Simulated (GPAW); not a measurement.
# Li (Im-3m) in GPAW: a series of runs

Aim: see how the results for Li move with the level of theory and the settings. Levels: PW91+D3(BJ), mBEEF, PBE. Tasks: equation of state, band structure.

All numbers are computed with GPAW 26.7.0; they aren't measurements. Logs are shortened: lines on timing, memory, paths and dates and some standing lists are left out, and cuts for length are marked. The log counts tension as positive stress, the text compression.

## 1. The structure

It takes space group Im-3m (No. 229, cubic). Conventional cell: a = 3.509 Å, b = 3.509 Å, c = 3.509 Å, α = 90.00°, β = 90.00°, γ = 90.00°. Li (site symmetry m-3m) has 8 Li at 3.04 Å as nearest neighbours.

## 2. Equation of state, PW91+D3(BJ)

The input, run.py:

```python
from ase.calculators.mixing import SumCalculator
from ase.eos import EquationOfState
from ase.io import Trajectory
from ase.spacegroup import crystal
from ase.units import GPa
from dftd3.ase import DFTD3
from gpaw import GPAW, PW, setup_paths

setup_paths.insert(0, '.')

# Li 2a
atoms = crystal(['Li'],
                basis=[[0.0, 0.0, 0.0]],
                spacegroup=229, setting=1,  # Im-3m
                cellpar=[3.5093, 3.5093, 3.5093, 90.0, 90.0, 90.0],
                primitive_cell=True)

traj = Trajectory('eos.traj', 'w')
volumes, energies = [], []
for x in [0.94, 0.96, 0.98, 1.0, 1.02, 1.04, 1.06]:
    a = atoms.copy()
    a.set_cell(atoms.cell * x**(1 / 3), scale_atoms=True)
    calc = GPAW(mode=PW(800),
                xc='GGA_X_PW91+GGA_C_PW91',
                kpts={'size': (11, 11, 11), 'gamma': True},
                occupations={'name': 'fermi-dirac', 'width': 0.05},
                nbands=6,
                convergence={'density': 1e-05, 'energy': 1e-05},
                maxiter=150,
                txt=f'eos-{x:.2f}.txt')
    a.calc = SumCalculator([calc, DFTD3(method='pw91', damping='d3bj')])
    energies.append(a.get_potential_energy())
    volumes.append(a.get_volume())
    p = -a.get_stress()[:3].mean() / GPa
    calc.write(f'eos-{x:.2f}.gpw')
    traj.write(a)
    print(f'{x:.2f} {volumes[-1]:10.4f} A^3 {energies[-1]:14.6f} eV {p:9.3f} GPa', flush=True)

v0, e0, B = EquationOfState(volumes, energies, eos='birchmurnaghan').fit()
print(f'V0 = {v0:.4f} A^3, E0 = {e0:.6f} eV, B0 = {B / GPa:.2f} GPa')
```

Potentials or basis: PAW data sets generated in the run's folder for this functional, pw.

Launch:

```bash
$ gpaw-setup -f GGA_X_PW91+GGA_C_PW91 Li
$ OMP_NUM_THREADS=1 python run.py
```

The program printed:

```text
__  _  _
 | _ |_)|_||  |
 |__||  | ||/\| - 26.7.0

Input parameters:
  mode=PW(ecut=800.0),
  convergence={'density': 1e-05, 'energy': 1e-05},
  kpts=MonkhorstPack(size=(11, 11, 11), gamma=True),
  maxiter=150,
  nbands=6,
  occupations=Occupations(name='fermi-dirac', width=0.05),
  xc=XC(name='GGA_X_PW91+GGA_C_PW91')

Diagonalizing LCAO Hamiltonian
Converting LCAO to pw mode

       Li

Atoms  # Å, Bohr magnetons
|   | symbol |        x |        y |        z |    initial magnetic moments |
|---|--------|----------|----------|----------|-----------------------------|
| 0 |     Li | 0.000000 | 0.000000 | 0.000000 | ( 0.0000,  0.0000,  0.0000) |

Unit cell  # Å
| periodic |         x |         y |         z |  lengths |     angles |
|----------|-----------|-----------|-----------|----------|------------|
|      yes | -1.718831 |  1.718831 |  1.718831 | 2.977102 | 109.471221 |
|      yes |  1.718831 | -1.718831 |  1.718831 | 2.977102 | 109.471221 |
|      yes |  1.718831 |  1.718831 | -1.718831 | 2.977102 | 109.471221 |

Number of symmetries: 48
Symmetry operations  # r_c * U_cc + t_c -> r_c
|    | kind |            matrix            |
|----|------|------------------------------|
|  0 |  σ   |  1, 1, 1,  0, 0,-1,  0,-1, 0 |
|  1 |  C4  |  1, 1, 1,  0, 0,-1, -1, 0, 0 |
|  2 |  C2  |  1, 1, 1,  0,-1, 0,  0, 0,-1 |
|  3 |  S6  |  1, 1, 1,  0,-1, 0, -1, 0, 0 |
|  4 |  S6  |  1, 1, 1, -1, 0, 0,  0, 0,-1 |
|  5 |  C4  |  1, 1, 1, -1, 0, 0,  0,-1, 0 |
|  6 |  E   |  1, 0, 0,  0, 1, 0,  0, 0, 1 |
|  7 |  σ   |  1, 0, 0,  0, 1, 0, -1,-1,-1 |
|  8 |  σ   |  1, 0, 0,  0, 0, 1,  0, 1, 0 |
|  9 |  C3  |  1, 0, 0,  0, 0, 1, -1,-1,-1 |
| 10 |  C3  |  1, 0, 0, -1,-1,-1,  0, 1, 0 |
| 11 |  σ   |  1, 0, 0, -1,-1,-1,  0, 0, 1 |
| 12 |  σ   |  0, 1, 0,  1, 0, 0,  0, 0, 1 |
| 13 |  C2  |  0, 1, 0,  1, 0, 0, -1,-1,-1 |
| 14 |  C3  |  0, 1, 0,  0, 0, 1,  1, 0, 0 |
| 15 |  S4  |  0, 1, 0,  0, 0, 1, -1,-1,-1 |
| 16 |  S4  |  0, 1, 0, -1,-1,-1,  1, 0, 0 |
| 17 |  C3  |  0, 1, 0, -1,-1,-1,  0, 0, 1 |
| 18 |  C3  |  0, 0, 1,  1, 0, 0,  0, 1, 0 |
| 19 |  S4  |  0, 0, 1,  1, 0, 0, -1,-1,-1 |
| 20 |  σ   |  0, 0, 1,  0, 1, 0,  1, 0, 0 |
| 21 |  C3  |  0, 0, 1,  0, 1, 0, -1,-1,-1 |
| 22 |  C2  |  0, 0, 1, -1,-1,-1,  1, 0, 0 |
| 23 |  S4  |  0, 0, 1, -1,-1,-1,  0, 1, 0 |
| 24 |  C4  |  0, 0,-1,  1, 1, 1,  0,-1, 0 |
| 25 |  σ   |  0, 0,-1,  1, 1, 1, -1, 0, 0 |
| 26 |  S6  |  0, 0,-1,  0,-1, 0,  1, 1, 1 |
| 27 |  C2  |  0, 0,-1,  0,-1, 0, -1, 0, 0 |
| 28 |  C4  |  0, 0,-1, -1, 0, 0,  1, 1, 1 |
| 29 |  S6  |  0, 0,-1, -1, 0, 0,  0,-1, 0 |
| 30 |  S6  |  0,-1, 0,  1, 1, 1,  0, 0,-1 |
| 31 |  C4  |  0,-1, 0,  1, 1, 1, -1, 0, 0 |
| 32 |  C4  |  0,-1, 0,  0, 0,-1,  1, 1, 1 |
| 33 |  S6  |  0,-1, 0,  0, 0,-1, -1, 0, 0 |
| 34 |  σ   |  0,-1, 0, -1, 0, 0,  1, 1, 1 |
| 35 |  C2  |  0,-1, 0, -1, 0, 0,  0, 0,-1 |
| 36 |  C2  | -1, 0, 0,  1, 1, 1,  0, 0,-1 |
| 37 |  S6  | -1, 0, 0,  1, 1, 1,  0,-1, 0 |
| 38 |  S6  | -1, 0, 0,  0, 0,-1,  1, 1, 1 |
| 39 |  C2  | -1, 0, 0,  0, 0,-1,  0,-1, 0 |
| 40 |  C2  | -1, 0, 0,  0,-1, 0,  1, 1, 1 |
| 41 |  i   | -1, 0, 0,  0,-1, 0,  0, 0,-1 |
| 42 |  S4  | -1,-1,-1,  1, 0, 0,  0, 1, 0 |
| 43 |  C3  | -1,-1,-1,  1, 0, 0,  0, 0, 1 |
| 44 |  C3  | -1,-1,-1,  0, 1, 0,  1, 0, 0 |
| 45 |  σ   | -1,-1,-1,  0, 1, 0,  0, 0, 1 |
| 46 |  S4  | -1,-1,-1,  0, 0, 1,  1, 0, 0 |
| 47 |  C2  | -1,-1,-1,  0, 0, 1,  0, 1, 0 |

BZ-sampling:
  Number of BZ points: 1331
  Number of IBZ points: 56

  Monkhorst-Pack size: [11, 11, 11]
  Monkhorst-Pack shift: [0, 0, 0]

K-points  # in reciprocal-cell coordinates
|     |                                coordinates |     weight |
|-----|--------------------------------------------|------------|
|   0 | (  0.00000000,   0.00000000,   0.00000000) | 0.00075131 |
|   1 | (  0.09090909,   0.00000000,   0.00000000) | 0.00901578 |
|   2 | (  0.09090909,   0.09090909,  -0.09090909) | 0.00450789 |
|   3 | (  0.18181818,   0.00000000,  -0.09090909) | 0.01803156 |
|   4 | (  0.18181818,   0.00000000,   0.00000000) | 0.00901578 |
|   5 | (  0.18181818,   0.09090909,  -0.09090909) | 0.01803156 |
|   6 | (  0.18181818,   0.18181818,  -0.18181818) | 0.00450789 |
|   7 | (  0.27272727,  -0.09090909,  -0.09090909) | 0.00601052 |
|   8 | (  0.27272727,   0.00000000,  -0.09090909) | 0.03606311 |
|   9 | (  0.27272727,   0.00000000,   0.00000000) | 0.00901578 |
| ... |                                            |            |
|  55 | (  0.45454545,   0.45454545,   0.45454545) | 0.00601052 |

Plane wave coefficients: 1055
Cutoff: 800.0 eV

Spin-components: 1 (collinear spins)
Bands:           6
Projectors:      5
Spin-degeneracy: 2
Datatype:        complex128

Parallelization:
  kpt:    1
  domain: 1
  band:   1

Density:
  Valence electrons: 1.0
  Components: 1
  Grid points: [20 20 20]
  Charge: 0.0  # |e|

Potential:
  Grid points: [20 20 20]

species:
  Li:
    name:    Lithium
    Z:       3.0
    valence: 1
    core:    2
    charge:  0.0  # [|e|]
    compensation charges:
      type: gauss
      rc: 0.33  # [Å]
      lmax: 2
    cutoffs:
      filter: 1.91  # [Å]
      core: 2.55  # [Å]
    projectors
    | kind |    occ | energy [eV] | rcut [Å] |
    |------|--------|-------------|----------|
    |   2s |  1.000 |      -2.888 |    1.058 |
    |   2p |  0.000 |      -1.110 |    1.058 |
    |    s |        |      24.323 |    1.058 |
    |    p |        |      26.101 |    1.058 |
    |    d |        |       0.000 |    1.058 |

    Using partial waves for Li as LCAO basis

Reference energy: -203.134026  # eV

eigensolver:
  PPCG
  Converge bands: occupied
  niter=2

density mixing:
  MSR1-Mixer
  Pratt-step length: 0.05
  Maximum mixing coefficient: 0.75
  Old densities: 10
  SVD Regularization: 0.005
  Good broyden scale: 1.0
  Trust region scale: 1.0
  Backstep threshold: 4.0
  History deletion threshold: 6.0
  Fourier metric: weight=20.0, sigma=0.015

occupation numbers:
  Fermi-Dirac:
    width: 0.0500  # eV

poisson solver:
  ecut: 6400.0  # eV

xc functional:
  name: GGA_X_PW91+GGA_C_PW91 with 2 nearest neighbor stencil

convergence criteria:
- Maximum integral of absolute [dens]ity change: 1e-05 electrons / valence electron
- Maximum [total energy] change in last 3 cyles: 1e-05 eV / valence electron
- Maximum integral of absolute [eigenst]ate change: 4e-08 eV^2 / valence electron
maximum number of iterations: 150

SCF iterations
|iter     | |      energy | eigst |  dens |
|---------|-|-------------|-------|-------|
|iter:   1| |   -1.903577 | -0.11 |       |
|iter:   2| |   -1.901284 | -2.70 | -1.26 |
|iter:   3| |   -1.890827 | -2.85 | -1.28 |
|iter:   4| |   -1.890599 | -3.06 | -1.77 |
|iter:   5| |   -1.890607 | -5.25 | -2.56 |
|iter:   6| |   -1.890607c| -7.70c| -3.24 |
|iter:   7| |   -1.890607c| -8.55c| -4.74 |
|iter:   8| |   -1.890607c| -9.19c| -5.25c|

Converged in 8 steps
Energy contributions relative to reference atoms: (reference = -203.134026)

Energy contributions:
  Kinetic:           1.890865
  Coulomb:          -1.629938
  Zero:              0.000234
  External:          0.000000
  Xc:               -2.149911
  Entropy:          -0.003711
  Spinorbit:         0.000000
  ----------------------------
  Free energy:      -1.892462
  Extrapolated:     -1.890607

dipole moment: (-0.986728, -0.986728, -0.986728)  # |e|*Ang

Fermi level: 0.364
Eigenvalues  # (at kpt = [0.000, 0.000, 0.000])
| band index |      eig [eV] | occ [0-2] |
|------------|---------------|-----------|
|          0 |        -3.228 |     2.000 |
|          1 |        14.939 |     0.000 |
|          2 |        14.939 |     0.000 |
|          3 |        14.939 |     0.000 |
|          4 |        19.703 |     0.000 |
|          5 |        19.705 |     0.000 |

No gap
No difference between direct/indirect transitions

Stress tensor  # eV/Ang^3
|         x |         y |         z |
|-----------|-----------|-----------|
| -0.000333 | -0.000000 | -0.000000 |
| -0.000000 | -0.000333 |  0.000000 |
| -0.000000 |  0.000000 | -0.000333 |

# Writing to eos-0.94.gpw (mode='')
```

It took 30 s on 1 thread of Arm Neoverse V2, shared host; peak memory 0.19 GiB.

What came out:

```
Equilibrium volume : 18.98 Å³/atom (rough: see the caveat)
Bulk modulus       : 14.9 GPa (rough)
```

Energy against volume, from the lowest point:
```
volume (Å³/atom)  energy (meV/atom)
          20.312               0.00
          20.744               2.78
          21.177               6.18
          21.609              10.16
          22.041              14.64
          22.473              19.60
          22.905              24.99
```

Caveat: the minimum lies near or beyond the end of the volumes run.

## 3. Band structure, mBEEF

The input, run.py:

```python
from ase.dft.bandgap import bandgap
from ase.io import read, write
from ase.units import GPa
from gpaw import GPAW, PW

atoms = read('POSCAR')

calc = GPAW(mode=PW(800),
            xc='mBEEF',
            kpts={'size': (11, 11, 11), 'gamma': True},
            occupations={'name': 'fermi-dirac', 'width': 0.05},
            nbands=6,
            convergence={'density': 1e-05, 'energy': 1e-05},
            maxiter=150,
            txt='gpaw.txt')
atoms.calc = calc
energy = atoms.get_potential_energy()
forces = atoms.get_forces()
stress = atoms.get_stress()
calc.write('gs.gpw')
write('result.traj', atoms)
print(f'Energy: {energy:.6f} eV')
print('Forces (eV/A):')
print(forces.round(4))
print('Stress (GPa):', (stress / GPa).round(3))
print('Fermi level:', round(calc.get_fermi_level(), 4), 'eV')
print(f'Gap: {bandgap(calc)[0]:.4f} eV, direct: {bandgap(calc, direct=True)[0]:.4f} eV')

path = atoms.cell.bandpath('GHNGPH,PN', npoints=80, eps=1e-4)
bs_calc = calc.fixed_density(kpts=path, symmetry='off', nbands=13,
                             convergence={'bands': 'CBM+6.0', 'eigenstates': 1e-6}, txt='bands.txt')
bs = bs_calc.band_structure()
bs.write('bs.json')
print(f'Gap on the path: {bandgap(bs_calc)[0]:.4f} eV')
```

The input, POSCAR:

```
Li
1.0
   -1.7546500000      1.7546500000      1.7546500000
    1.7546500000     -1.7546500000      1.7546500000
    1.7546500000      1.7546500000     -1.7546500000
Li
1
Direct
    0.0000000000      0.0000000000      0.0000000000
```

Potentials or basis: GPAW PAW data sets (gpaw-data 1.2.1), pw.

Launch:

```bash
$ OMP_NUM_THREADS=1 python run.py
```

gpaw.txt:

```text
__  _  _
 | _ |_)|_||  |
 |__||  | ||/\| - 26.7.0

Input parameters:
  mode=PW(ecut=800.0),
  convergence={'density': 1e-05, 'energy': 1e-05},
  kpts=MonkhorstPack(size=(11, 11, 11), gamma=True),
  maxiter=150,
  nbands=6,
  occupations=Occupations(name='fermi-dirac', width=0.05),
  xc=XC(name='mBEEF')

Diagonalizing LCAO Hamiltonian
Converting LCAO to pw mode

       Li

Atoms  # Å, Bohr magnetons
|   | symbol |        x |        y |        z |    initial magnetic moments |
|---|--------|----------|----------|----------|-----------------------------|
| 0 |     Li | 0.000000 | 0.000000 | 0.000000 | ( 0.0000,  0.0000,  0.0000) |

Unit cell  # Å
| periodic |         x |         y |         z |  lengths |     angles |
|----------|-----------|-----------|-----------|----------|------------|
|      yes | -1.754650 |  1.754650 |  1.754650 | 3.039143 | 109.471221 |
|      yes |  1.754650 | -1.754650 |  1.754650 | 3.039143 | 109.471221 |
|      yes |  1.754650 |  1.754650 | -1.754650 | 3.039143 | 109.471221 |

Number of symmetries: 48
Symmetry operations  # r_c * U_cc + t_c -> r_c
|    | kind |            matrix            |
[... 166 lines left out ...]
|iter:  10| |   -4.612760c| -7.86c| -4.52 |
|iter:  11| |   -4.612760c| -8.31c| -4.82 |
|iter:  12| |   -4.612760c| -8.48c| -5.37c|

Converged in 12 steps
Energy contributions relative to reference atoms: (reference = -202.787820)

Energy contributions:
  Kinetic:           1.461153
  Coulomb:          -1.314765
  Zero:             -0.007118
  External:          0.000000
  Xc:               -4.750262
  Entropy:          -0.003536
  Spinorbit:         0.000000
  ----------------------------
  Free energy:      -4.614528
  Extrapolated:     -4.612760

dipole moment: (-1.009089, -1.009089, -1.009089)  # |e|*Ang

Fermi level: 0.012
Eigenvalues  # (at kpt = [0.000, 0.000, 0.000])
| band index |      eig [eV] | occ [0-2] |
|------------|---------------|-----------|
|          0 |        -3.801 |     2.000 |
|          1 |        14.996 |     0.000 |
|          2 |        14.996 |     0.000 |
|          3 |        14.996 |     0.000 |
|          4 |        20.216 |     0.000 |
|          5 |        20.236 |     0.000 |

No gap
No difference between direct/indirect transitions

Forces  # eV/Ang
|       x |       y |        z |
|---------|---------|----------|
| 0.00000 | 0.00000 | -0.00000 |  # Li   0

Stress tensor  # eV/Ang^3
|         x |         y |         z |
|-----------|-----------|-----------|
|  0.007784 | -0.000000 | -0.000000 |
| -0.000000 |  0.007784 |  0.000000 |
| -0.000000 |  0.000000 |  0.007784 |

# Writing to gs.gpw (mode='')
```

Wall time 24 s (1 thread of Arm Neoverse V2, shared host); peak memory 0.17 GiB.

Results:

```
Free energy             : -4.6145 eV
Pressure                : -1.2 GPa
Band gap along the path : none (metal or under the smearing width)
```

Levels at the corners of the path, in eV from the Fermi level:
```
point  band 1  band 2  band 3
    Γ   -3.81   14.98   14.98
    H    5.91    5.91    5.91
    N    0.26    3.30   10.83
    Γ   -3.81   14.98   14.98
    P    3.51    3.51    3.51
    H    5.91    5.91    5.91
    P    3.51    3.51    3.51
    N    0.26    3.30   10.83
```

Caveat: the PAW data sets were made with another functional, which shifts forces and pressure a little.

[end of part 1 of 2]
